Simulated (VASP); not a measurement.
Wanted: the native input for a VASP 6.6.1 run.

| Item | Value |
| --- | --- |
| Task | single point |
| Functional | PBE |
| Dispersion | D3(BJ) |
| Potentials or basis | VASP PAW PBE potentials, release 64 (Ta_pv, P) |
| Cutoff | 520 eV |
| k mesh | 16 × 16 × 16 |
| Occupations | gaussian, width 0.1 eV |
| Spin | no spin polarisation |
| Dipole correction | no |
| Further INCAR settings | ALGO = Normal; EDIFF = 1e-07; NBANDS = 24 |

The structure of TaP lies in POSCAR:

```
TaP
1.0
   -1.7377814960      1.7377814960      5.0991715103
    1.7377814960     -1.7377814960      5.0991715103
    1.7377814960      1.7377814960     -5.0991715103
Ta P
2 2
Direct
    0.0000000000      0.0000000000      0.0000000000
    0.7500000000      0.2500000000      0.5000000000
    0.5000000000      0.5000000000      0.0000000000
    0.2500000000      0.7500000000      0.5000000000
```

Measurements of this composition are mostly on another form, of space group No. 109.

The cell isn't the ideal one: relaxed again under DFT PBE+D3(BJ), scalar-relativistic, plane waves, PAW.

These files were run (other wordings do the same):

INCAR

```
  ALGO = Normal
  EDIFF = 1E-7
  ENCUT = 520
  GGA = PE
  ISIF = 2
  ISMEAR = 0
  IVDW = 12
  LASPH = T
  LCHARG = T
  LELF = T
  LREAL = F
  LVHAR = T
  LWAVE = F
  NBANDS = 24
  NELM = 60
  PREC = Accurate
  SIGMA = 0.1
```

KPOINTS

```
k-points
0
Gamma
  16 16 16
```

Potentials or basis: VASP PAW PBE potentials, release 64 (Ta_pv, P).

Run with:

```bash
$ cat potpaw_PBE.64/Ta_pv/POTCAR potpaw_PBE.64/P/POTCAR > POTCAR
$ mpirun -np 1 vasp_std > vasp.out
```

It gave:

- Pressure: 0.1 GPa
- Band gap on the k mesh: none (metal or under the smearing width)
- Dispersion energy per atom: -0.610 eV

Caveat: pairwise dispersion overbinds metals, which lowers pressure and volume.

Run time: 9.6 min on 1 thread of AMD EPYC 9R14 (Zen 4), with other jobs on the host, peak memory 0.56 GiB.
